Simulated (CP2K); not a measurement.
Runs of CP2K 2026.2 on NbC (Niobocarbide). The structure is cubic, space group Fm-3m (No. 225). The conventional cell has a = 4.469 Å, b = 4.469 Å, c = 4.469 Å, α = 90.00°, β = 90.00°, γ = 90.00°. Nb (site symmetry m-3m) is surrounded by 6 C at 2.23 Å. Around C (site symmetry m-3m) lie 6 Nb at 2.23 Å. 

| level | gap on the mesh (eV) | pressure (GPa) |
| --- | --- | --- |
| HLE16 | none | -52.2 |
| PW91 | none | (a) |
| revPBE | none | 7.7 |
| PBEsol | none | -0.4 |
| r2SCAN | none | 5.2 |
| LDA | none | (b) |

Alike in all rows: task single point; potentials or basis POTENTIAL_UZH Nb GTH-PBE-q13, C GTH-PBE-q4; TZVP-MOLOPT-PBE-GTH basis; no spin polarisation; cell as given; k mesh 10 × 10 × 10; smearing fermi-dirac 0.05 eV.

Problem. Fill in the values left out.

Solution. (a) 6.5; (b) -3.0.

Caveats: the potentials were made for another functional, which shifts forces and pressure; the basis of atomic orbitals isn't converged, which shifts pressures, moduli and gaps; the potentials were made for a functional far from this one (some runs); the cell as given lies far from equilibrium (some runs).

A k mesh can miss the band edges, and the runs leave out spin-orbit coupling on Nb.

A gap of «none» marks a metal or a gap under the smearing width.

Runs at the PBE level aren't shown here.

Wall times with 2 atoms in the input: LDA single point, 71 s; revPBE single point, 73 s; PBEsol single point, 75 s; PW91 single point, 78 s; HLE16 single point, 81 s; r2SCAN single point, 2.7 min. They ran on one thread of Intel Xeon 6975P-C (Granite Rapids). Launch command: `OMP_NUM_THREADS=1 cp2k.psmp -i nbc_scf.inp -o nbc_scf.out`. This isn't a like-for-like benchmark. The hosts were shared, so the times are rough.
